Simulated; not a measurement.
# SiC: a single-point run

The task is a single point on SiC that gives the gradients at the nuclei.

Computed with an electronic-structure code (DFT, PBE, plane-wave PAW, default files, scalar-relativistic, frozen cores, unless a step's input says otherwise).

### 1 Starting point

Symmetry: P6_3mc, No. 186, hexagonal system. The conventional cell has a = 3.077 Å, b = 3.077 Å, c = 20.126 Å, α = 90.00°, β = 90.00°, γ = 120.00°. Around Si (site symmetry 3m) lie 4 C at 1.88 to 1.89 Å. Si (site symmetry 3m) is surrounded by 4 C at 1.89 Å. Around C (site symmetry 3m) lie 4 Si at 1.88 to 1.89 Å. C (site symmetry 3m) has 4 Si at 1.89 Å as nearest neighbours.

Structure file:

```
CELL_PARAMETERS angstrom
3.07718 0.00000 0.00000
-1.53859 2.66492 0.00000
0.00000 0.00000 20.12563
ATOMIC_POSITIONS crystal
Si 0.33333 0.66667 0.87520
Si 0.33333 0.66667 0.62499
Si 0.00000 0.00000 0.00009
Si 0.66667 0.33333 0.75010
Si 0.66667 0.33333 0.37520
Si 0.33333 0.66667 0.25010
Si 0.00000 0.00000 0.50009
Si 0.66667 0.33333 0.12499
C 0.33333 0.66667 0.34413
C 0.66667 0.33333 0.21872
C 0.66667 0.33333 0.84413
C 0.00000 0.00000 0.59385
C 0.33333 0.66667 0.96893
C 0.00000 0.00000 0.09385
C 0.33333 0.66667 0.71872
C 0.66667 0.33333 0.46893
```

### 2 Running it

Input file input.yaml:

```yaml
crystal:
  lattice:
    - [3.0771837018, 0.0, 0.0]
    - [-1.5385918509, 2.6649192579, 0.0]
    - [0.0, 0.0, 20.12563135]
  atoms:
    - { symbol: Si, position: [0.3333333333, 0.6666666667, 0.87519892] }
    - { symbol: Si, position: [0.3333333333, 0.6666666667, 0.62498767] }
    - { symbol: Si, position: [0.0, 0.0, 8.758e-05] }
    - { symbol: Si, position: [0.6666666667, 0.3333333333, 0.75010472] }
    - { symbol: Si, position: [0.6666666667, 0.3333333333, 0.37519892] }
    - { symbol: Si, position: [0.3333333333, 0.6666666667, 0.25010472] }
    - { symbol: Si, position: [0.0, 0.0, 0.50008758] }
    - { symbol: Si, position: [0.6666666667, 0.3333333333, 0.12498767] }
    - { symbol: C, position: [0.3333333333, 0.6666666667, 0.34413164] }
    - { symbol: C, position: [0.6666666667, 0.3333333333, 0.21871684] }
    - { symbol: C, position: [0.6666666667, 0.3333333333, 0.84413164] }
    - { symbol: C, position: [0.0, 0.0, 0.59384846] }
    - { symbol: C, position: [0.3333333333, 0.6666666667, 0.96892618] }
    - { symbol: C, position: [0.0, 0.0, 0.09384846] }
    - { symbol: C, position: [0.3333333333, 0.6666666667, 0.71871684] }
    - { symbol: C, position: [0.6666666667, 0.3333333333, 0.46892618] }
kpoints:
  mp_grid: { grid: [10, 10, 2] }
scf:
  occupations: { method: fermi_dirac, width: 0.02 }
  max_iter: 80
hamiltonian:
  xc: pbe
  pseudopotentials: { kind: paw, frozen_core: stored }
output:
  forces: true
  stress: true
  populations: true
  efg: {}
magnetization:
  spin_polarized: true
  initial_magnetization: 1
```

Started as:

```sh
> dft run input.yaml --threads 1 --pin off --max-ram 3072MiB --backend cpu --events-out ev --progress --plain --runs-dir out
```

The program printed, cut to the lines that bear on the results:

```text
Warning: RAYON_NUM_THREADS=1 ignored (pool sized by the plan → 1); use --threads N
[...]
Pseudopotentials: kind: paw
Pseudopotential: Si, paw, valence charge 4, recommended cutoff 420 eV (normal), Si.paw
Pseudopotential: C, paw, valence charge 4, recommended cutoff 420 eV (normal), C.paw
Functional definition: PBE
[...]
Crystal: 16 atoms, lattice volume = 165.039 Å³
Basis set: ecut = 420 eV, 3199 PW (Γ), exchange–correlation on 48×48×270 points (8 copies of the dense FFT grid, shifted against one another)
Bands: 49, of which v1, the nominal top of the filled ones, is band 32 counted from 1 (31 counted from 0)
Symmetry: 12 space group operations
Space group: P63mc (ITA 186), of the structure as read, at distance tolerance 5.5e-5 Å
Magnetic group: BNS 186.203 (UNI 1433), of the structure as read, at distance tolerance 5.5e-5 Å
k-points: 28 of 200
[...]
Starting moments: Σ|m| = 1 μB on 16 of 16 sites
[...]
SCF iter   1: F=—  HF=-7109.302573 eV  |F-HF|=—  |Δ(HF+E_count)|=         —  Δρ=7.45e-2 (↑7.45e-2 ↓7.35e-2)  dr2=4.39e1  dr2_m=2.60e-3  M=1.000 μB ∫|m|=1.000 μB  β_m=1.00  ethr=3.10e-3  ⟨swp⟩=6.8  Hψ=13127  notcnv=0  defer=111
[...]
spin=Collinear: Kerker preconditioning applied to the charge; magnetization (m = ρ↑ − ρ↓) channel mixes plain (no charge-response kernel on spin).
[...]
spin-set hold released at iteration 7 (site moments contracting): the magnetisation degrees of freedom join the quasi-Newton model from the next iteration; the mixer history was flushed
[...]
WARN: the starting moments were not kept: the SCF closed with an absolute magnetisation of 1.5e-5 μB, where they sum to 1 μB in size (16 sites). That is at most 0.1 of that sum. Measured as dr2_m measures the in/out step, that magnetisation stands 1.1e-11 eV from none, at or under the [...]
            electrostatic potential = -418.656619 V   contact ρ = 866.909223 e/Å³   contact ρ_s (e/Å³): all electrons -0.000001, valence -0.000001
[...]
            electrostatic potential = -418.748272 V   contact ρ = 866.910924 e/Å³   contact ρ_s (e/Å³): all electrons +0.000007, valence +0.000008
[...]
            electrostatic potential = -418.716561 V   contact ρ = 866.894219 e/Å³   contact ρ_s (e/Å³): all electrons -0.000015, valence -0.000016
[...]
            electrostatic potential = -418.739543 V   contact ρ = 866.893843 e/Å³   contact ρ_s (e/Å³): all electrons -0.000010, valence -0.000010
[...]
            electrostatic potential = -418.716561 V   contact ρ = 866.894219 e/Å³   contact ρ_s (e/Å³): all electrons -0.000015, valence -0.000016
[...]
            electrostatic potential = -418.656619 V   contact ρ = 866.909223 e/Å³   contact ρ_s (e/Å³): all electrons -0.000001, valence -0.000001
[...]
            electrostatic potential = -418.739543 V   contact ρ = 866.893843 e/Å³   contact ρ_s (e/Å³): all electrons -0.000010, valence -0.000010
--- Band table (eV; the first three rows and the last of 56) ---
[...]
--- Löwdin populations: 16 sites ---
  site symbol       q [e]    m [muB]
     0     Si      2.9290    -0.0000
     1     Si      2.9423     0.0000
     2     Si      2.9431     0.0000
     3     Si      2.9422    -0.0000
     4     Si      2.9290    -0.0000
     5     Si      2.9422    -0.0000
     6     Si      2.9431     0.0000
     7     Si      2.9423     0.0000
     8      C      4.9924     0.0000
     9      C      4.9818     0.0000
    10      C      4.9924     0.0000
    11      C      4.9797    -0.0000
    12      C      4.9794    -0.0000
    13      C      4.9797    -0.0000
    14      C      4.9818     0.0000
    15      C      4.9794    -0.0000
  spilling = 0.009688 (of n_electrons = 64.000000)
```

Run time: 43 s. Hardware: 1 thread of AMD EPYC 9R14 (Zen 4), shared host; peak memory 0.66 GiB.

### 3 Can this be trusted?

The run converged and reported no error, with warnings (seeded moment not kept). Its log warns: «the starting moments were not kept: the SCF closed with an absolute magnetisation of 1.5e-5 μB, where they sum to 1 μB in size (16 sites) ...»

In the input, magnetization.spin_polarized is true; magnetization.initial_magnetization is 1. What could go wrong: unrealistic starting moment. The run ends with a total moment of 0.00 μB. It still converged here, which does not make the setting sound.

To check: delete magnetization.spin_polarized and magnetization.initial_magnetization (the default then holds).

### 4 Second run, to compare

Other changes include scf.max_iter.

Changes to input.yaml since step 2:

```diff
@@ -26,3 +26,2 @@
   occupations: { method: fermi_dirac, width: 0.02 }
-  max_iter: 80
 hamiltonian:
@@ -35,4 +34 @@
   efg: {}
-magnetization:
-  spin_polarized: true
-  initial_magnetization: 1
```

Started as:

```sh
> dft run input.yaml --threads 1 --pin off --max-ram 3072MiB --backend cpu --events-out ev --progress --plain --runs-dir out
```

The main lines of its log:

```text
[...]
Basis set: ecut = 420 eV, 3199 PW (Γ), exchange–correlation on 48×48×270 points (8 copies of the dense FFT grid, shifted against one another)
[...]
k-points: 28 of 200
[...]
SCF iter   1: F=—  HF=-7097.254885 eV  |F-HF|=—  |Δ(HF+E_count)|=         —  Δρ=2.55e-3  dr2=1.15e-2  ethr=1.77e-3  ⟨swp⟩=6.9  Hψ=6564  notcnv=0  defer=77
preconditioner: auto → none  [insulator: Δε(μ)=1.741 eV  Ē_g=11.971 eV  σ=0.020 eV  W_gap=1.00  n_scr=14 (ndim 8)  ℏωp=23.1 eV  f_vac=0.000  D(μ)=0.00/eV (n_scr^D=0)  ε∞_Penn≈4.7]
SCF iter   2: F=—  HF=-7097.254054 eV  |F-HF|=—  |Δ(HF+E_count)|=   8.31e-4  Δρ=6.93e-4  dr2=3.37e-4  ethr=1.79e-5  ⟨swp⟩=2.3  Hψ=2497  notcnv=0  defer=306
[...]
SCF iter   5: F=—  HF=-7097.254565 eV  |F-HF|=—  |Δ(HF+E_count)|=   4.92e-7  Δρ=1.28e-5  dr2=2.75e-7  ethr=8.92e-9  ⟨swp⟩=2.0  Hψ=1709  notcnv=0  defer=306
SCF iter   6: F=-7097.254565 eV  HF=-7097.254565 eV  |F-HF|=1.47e-8  |Δ(HF+E_count)|=   2.50e-7  Δρ=3.56e-6  dr2=1.93e-8  ethr=1.56e-10  ⟨swp⟩=12.7  Hψ=7030  notcnv=0
[...]
SCF converged after 6 iterations
Free energy (F): -7097.254565 eV
[...]
E sigma→0 (E₀):  -7097.254565 eV
Fermi energy:    10.436876 eV
[...]
  P = ⅓ Tr σ = 3.9056 GPa (39.056 kbar)
[...]
```

Run time: 12 s. Hardware: 1 thread of AMD EPYC 9R14 (Zen 4), shared host; peak memory 0.49 GiB.

The printed gradients, by site:

| site | atoms | first shell | V_zz (10²¹ V/m²) | η | C_Q (MHz) |
| --- | --- | --- | --- | --- | --- |
| Si1 | 1, 5 | 4 C at 1.88–1.89 Å | 0.19 | 0.00 | – |
| Si2 | 2, 8 | 4 C at 1.88–1.89 Å | 0.16 | 0.00 | – |
| Si3 | 3, 7 | 4 C at 1.88–1.89 Å | 0.11 | 0.00 | – |
| Si4 | 4, 6 | 4 C at 1.89 Å | -0.095 | 0.00 | – |
| C9 | 9, 11 | 4 Si at 1.88–1.89 Å | 0.21 | 0.00 | – |
| C10 | 10, 15 | 4 Si at 1.89 Å | 0.052 | 0.00 | – |
| C12 | 12, 14 | 4 Si at 1.88–1.89 Å | 0.010 | 0.00 | – |
| C13 | 13, 16 | 4 Si at 1.88–1.89 Å | 0.011 | 0.00 | – |

C_Q = eQV_zz/h, which is 24.18 MHz for Q = 1 b and V_zz = 10²¹ V/m²; η = (V_xx − V_yy)/V_zz. Nuclear quadrupole moments: year-2017 set (Pyykkö). A dash under C_Q marks elements without a common quadrupolar isotope.

```
       run     ending  energy change  pressure (GPa)  gap (eV)  force (eV/Å)  cycles  time
 first try  converged   0.0 meV/atom             3.9      1.77          0.01      16  43 s
second try  converged              0             3.9      1.77          0.01       6  12 s
```

### 5 Outcome

| quantity | value |
| --- | --- |
| first try | converged, 16 SCF cycles |
| setting under test | spin_polarized true, initial_magnetization 1 |
| second try | converged, 6 SCF cycles |
| energy (zero set by the potentials) | -7097.2546 eV |
| pressure | 3.91 GPa |
| gap on the mesh | 1.77 eV |
| largest force | 0.009 eV/Å |
| largest V_zz in size | 0.21 × 10²¹ V/m² at C9 |

Both runs end at the same energy: the doubtful setting did not spoil the result here, but it cost 16 cycles against 6. The largest force in the second run is 0.009 eV/Å, so the atoms are close to their relaxed places.

These are semilocal Kohn-Sham gaps, which aren't the measured quantity. Such gaps usually fall short of the measured ones.
